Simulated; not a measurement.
# YN with a Y vacancy: gradients before and after relaxing the atoms

Start: a supercell of YN (rock salt type, Fm-3m) built from a computed structure from the Materials Project (it need not be an observed phase), with all atoms left at the host's positions.

```
Y N
1.0
     0.00000    7.34508    7.34508
     7.34508    0.00000    7.34508
     7.34508    7.34508    0.00000
Y N
26 27
Direct
  0.00000 0.00000 0.33333
  0.00000 0.00000 0.66667
  0.00000 0.33333 0.00000
  0.00000 0.33333 0.33333
  0.00000 0.33333 0.66667
  0.00000 0.66667 0.00000
  0.00000 0.66667 0.33333
  0.00000 0.66667 0.66667
  0.33333 0.00000 0.00000
  0.33333 0.00000 0.33333
  0.33333 0.00000 0.66667
  0.33333 0.33333 0.00000
  0.33333 0.33333 0.33333
  0.33333 0.33333 0.66667
  0.33333 0.66667 0.00000
  0.33333 0.66667 0.33333
  0.33333 0.66667 0.66667
  0.66667 0.00000 0.00000
  0.66667 0.00000 0.33333
  0.66667 0.00000 0.66667
  0.66667 0.33333 0.00000
  0.66667 0.33333 0.33333
  0.66667 0.33333 0.66667
  0.66667 0.66667 0.00000
  0.66667 0.66667 0.33333
  0.66667 0.66667 0.66667
  0.16667 0.16667 0.16667
  0.16667 0.16667 0.50000
  0.16667 0.16667 0.83333
  0.16667 0.50000 0.16667
  0.16667 0.50000 0.50000
  0.16667 0.50000 0.83333
  0.16667 0.83333 0.16667
  0.16667 0.83333 0.50000
  0.16667 0.83333 0.83333
  0.50000 0.16667 0.16667
  0.50000 0.16667 0.50000
  0.50000 0.16667 0.83333
  0.50000 0.50000 0.16667
  0.50000 0.50000 0.50000
  0.50000 0.50000 0.83333
  0.50000 0.83333 0.16667
  0.50000 0.83333 0.50000
  0.50000 0.83333 0.83333
  0.83333 0.16667 0.16667
  0.83333 0.16667 0.50000
  0.83333 0.16667 0.83333
  0.83333 0.50000 0.16667
  0.83333 0.50000 0.50000
  0.83333 0.50000 0.83333
  0.83333 0.83333 0.16667
  0.83333 0.83333 0.50000
  0.83333 0.83333 0.83333
```

Sites (sets of like atoms) are named by element and the number of their first atom in this list.

All values are calculated (DFT, PBE, plane waves and PAW, scalar-relativistic, collinear spin, 420 eV cutoff, Γ-centred 2×2×2 k-points, Fermi–Dirac smearing 0.01 eV, cell charge -2), not measured. Start moments as typed (μB): 0 0 0 0 0 0 0 0 0 0 0 0 0 0 0 0 0 0 0 0 0 0 0 0 0 0 0 0 0.5 0 0 0 0.5 0 0.5 0 0 0 0 0 0 0 0 0 0.5 0 0.5 0 0 0 0.5 0 0 by atom.

The largest force at the start is 2.1 eV/Å. Relaxing the ions at fixed cell moves them by 0.183 Å at most (atom 29, N) and 0.069 Å rms.

```tsv
site	atom	moved (Å)	first shell before	first shell after	V_zz before (10²¹ V/m²)	η before
Y1	1	0.064	6 N at 2.45 Å	6 N at 2.41–2.49 Å	1.15	0.50
Y4	4	0.012	6 N at 2.45 Å	6 N at 2.44–2.46 Å	-0.028	0.00
Y14	14	0.000	6 N at 2.45 Å	6 N at 2.27–2.45 Å	-0.50	0.00
N27	27	0.009	6 Y at 2.45 Å	6 Y at 2.44–2.46 Å	-0.25	0.00
N29	29	0.183	5 Y at 2.45 Å	5 Y at 2.27–2.41 Å	1.09	0.00
N31	31	0.006	6 Y at 2.45 Å	6 Y at 2.44–2.49 Å	-0.38	0.29
```

Problem. How do the gradients change?

Solution. 

```
site  atom  V_zz after  η after  change of V_zz
  Y1     1       -2.44     0.70               –
  Y4     4        0.27     0.00           +0.30
 Y14    14       -5.61     0.00           -5.11
 N27    27       0.095     0.00           +0.35
 N29    29       -0.58     0.00           -1.67
 N31    31        0.50     0.80               –
```

The largest change of V_zz along a kept axis is on Y14, from -0.50 to -5.61. V_zz changes sign on N29 (same axis), N27 (same axis), Y4 (same axis). On Y1, N31 the largest principal value lies along another axis in the second run, so the two V_zz can't be compared directly. Sites without a gradient aren't listed. The electronic state changes along with the positions (absolute moment from 1.2 to 0.4 μB), so the changes aren't those of geometry alone.

The defect repeats with the cell of 53 atoms, so it feels its images: sites between two images don't show the values beside a lone defect, and zeros or small values of η there can come from the images' arrangement. A uniform background compensates the cell's charge. The defect cell has no gap above 0.1 eV on its mesh, so the values can hang on the smearing and the k-mesh. Without spin–orbit coupling (the program notes it for Y) the gradients can shift by some per cent, and by up to a factor of two, as the program warns.
Before: The neighbours have not yet relaxed around the defect (largest force 2.1 eV/Å), so a real crystal will differ.
After: The relaxation keeps the symmetry of the vacancy's site, so distortions that break it, Jahn–Teller ones too, aren't explored. The run lost most of its start moments on N; a state with other moments may lie lower.

Of two timed runs behind this (inputs of 53 atoms), the shorter needed 66 s of wall time and the longer 2.9 min, on 4 threads of Arm Neoverse V1. Launch command: `dft run input.yaml --threads 4 --pin off --max-ram 8192MiB --backend cpu --events-out ev --progress --plain --runs-dir out`. The machines were shared with other jobs. The program was a development build.
